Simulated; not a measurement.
The system is Sb.

```
Sb
1.0
    -1.57654    1.57654    2.71194
     1.57654   -1.57654    2.71194
     1.57654    1.57654   -2.71194
Sb
1
Direct
  0.00000 0.00000 0.00000
```

This isn't the form of Sb at room conditions, which is rhombohedral.

Base run:

| Quantity | Value |
| --- | --- |
| Program | unnamed code |
| Functional | LDA |
| Potentials or basis | all-electron LAPW, scalar-relativistic |
| Cutoff | 186 eV |
| Density cutoff | 743 eV |
| Basis error allowed | 0.001 eV/atom |
| k mesh | 12 × 12 × 12 |
| Occupations | fermi-dirac, width 0.05 eV |
| Spin | no spin polarisation |

Its results: pressure -2.4 GPa.

Question: The run is repeated on the same cell with these changes: functional from LDA to r2SCAN. What comes out?

Answer: Pressure 1.2 GPa.

Not every run made on this cell is shown here.

Wall times: LDA band structure, 8.7 s; r2SCAN band structure, 11 s. They ran on one thread of AMD EPYC 7R13 (Zen 3). This isn't a like-for-like benchmark. The hosts were shared with other jobs. The program was a development build.
